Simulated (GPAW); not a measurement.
A run of GPAW 26.7.0 is set up as follows.

The input run.py:

```python
from ase.dft.bandgap import bandgap
from ase.io import read, write
from ase.units import GPa
from gpaw import GPAW, PW

atoms = read('TiSe2.cif')

calc = GPAW(mode=PW(500),
            xc='PBE',
            kpts={'size': (7, 7, 4), 'gamma': True},
            occupations={'name': 'fermi-dirac', 'width': 0.05},
            nbands=24,
            convergence={'density': 1e-05, 'energy': 1e-05},
            maxiter=80,
            txt='gpaw.txt')
atoms.calc = calc
energy = atoms.get_potential_energy()
forces = atoms.get_forces()
stress = atoms.get_stress()
calc.write('gs.gpw')
write('result.traj', atoms)
print(f'Energy: {energy:.6f} eV')
print('Forces (eV/A):')
print(forces.round(4))
print('Stress (GPa):', (stress / GPa).round(3))
print('Fermi level:', round(calc.get_fermi_level(), 4), 'eV')
print(f'Gap: {bandgap(calc)[0]:.4f} eV, direct: {bandgap(calc, direct=True)[0]:.4f} eV')
```

The input TiSe2.cif:

```cif
data_TiSe2
_cell_length_a 3.53600000
_cell_length_b 3.53600000
_cell_length_c 6.00400000
_cell_angle_alpha 90.00000000
_cell_angle_beta 90.00000000
_cell_angle_gamma 120.00000000
_space_group_name_H-M_alt 'P-3m1'
_space_group_name_Hall '-P 3 2"'
_space_group_IT_number 164
loop_
_space_group_symop_operation_xyz
'x,y,z'
'-x,-y,-z'
'-y,x-y,z'
'y,-x+y,-z'
'-x+y,-x,z'
'x-y,x,-z'
'y,x,-z'
'-y,-x,z'
'x-y,-y,-z'
'-x+y,y,z'
'-x,-x+y,-z'
'x,x-y,z'
loop_
_atom_site_label
_atom_site_type_symbol
_atom_site_symmetry_multiplicity
_atom_site_Wyckoff_symbol
_atom_site_fract_x
_atom_site_fract_y
_atom_site_fract_z
_atom_site_occupancy
Se1 Se 2 d 0.6666666667 0.3333333333 0.7448000000 1
Ti1 Ti 1 a 0.0000000000 0.0000000000 0.0000000000 1
```

Potentials or basis: GPAW PAW data sets (gpaw-data 1.2.1), pw.

Run with:

```console
$ OMP_NUM_THREADS=1 python run.py
```

(1) What does it give for the largest force?

(2) What does it give for the pressure?

Answers

(1) 0.112 eV/Å.

(2) 1.5 GPa.

Caveat: the cutoff is short for stress and forces, so pressures can be off by a GPa or more; this functional lacks dispersion, which binds the layers, so the pressure and a relaxed spacing across them are unreliable.

Time and hardware: the PBE single point behind this (3 atoms in its input) took 19 s of wall time on one thread of Arm Neoverse V1. The host was shared with other jobs, which can slow a run.
